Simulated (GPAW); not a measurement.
The system is CuS.

```
Cu S
1.0
     3.62300    0.00000    0.00000
    -1.81150    3.13761    0.00000
     0.00000    0.00000    5.10754
Cu S
1 1
Direct
  0.33333 0.66667 0.98421
  0.66667 0.33333 0.89165
```

Measurements of this composition are mostly on another form, of space group No. 194.

The cell isn't the ideal one: strain = -0.04.

```yaml
Program: GPAW 26.7.0
Task: relaxation of the atoms
Functional: PBE
Potentials_or_basis: GPAW PAW data sets (gpaw-data 1.2.1)
Cutoff: 600 eV
Basis: pw
k_mesh: 9 × 9 × 5
Occupations: fermi-dirac, width 0.05 eV
Spin: no spin polarisation
```

At the start: volume 29.03 Å³/atom.

Question: Where does the relaxation end?

Answer: Over 7 steps the energy falls by 6.8 meV/atom; space group P3m1 (No. 156, to 0.05 Å).

The path:
```
step  energy change (eV)  largest force (eV/Å)
   1              0.0000                0.1095
   2             -0.0004                0.1104
   3              0.1312                1.0715
   4             -0.0061                0.1045
   5             -0.0106                0.0724
   6             -0.0134                0.0979
   7             -0.0135                0.0152
```

Final structure:
```
CELL_PARAMETERS angstrom
3.62300 0.00000 0.00000
-1.81150 3.13761 0.00000
0.00000 0.00000 5.10754
ATOMIC_POSITIONS crystal
Cu 0.33333 0.66667 0.99434
S 0.66667 0.33333 0.88150
```

Caveat: with these Cu and Au data sets, volumes or pressures lay over 1.5 % or 2 GPa off other programs in two to four cells of ten; the density grid can change from cell to cell, which puts small steps into energies and stress; the real-space grid changes only in steps as the cell moves; this functional lacks dispersion, which binds the layers, so the pressure and a relaxed spacing across them are unreliable; the run has no spin polarisation.

The PBE relaxation behind this (2 atoms in its input) took 3.5 min (wall time) on one thread of Arm Neoverse V2. The host was shared with other jobs, which can slow a run.
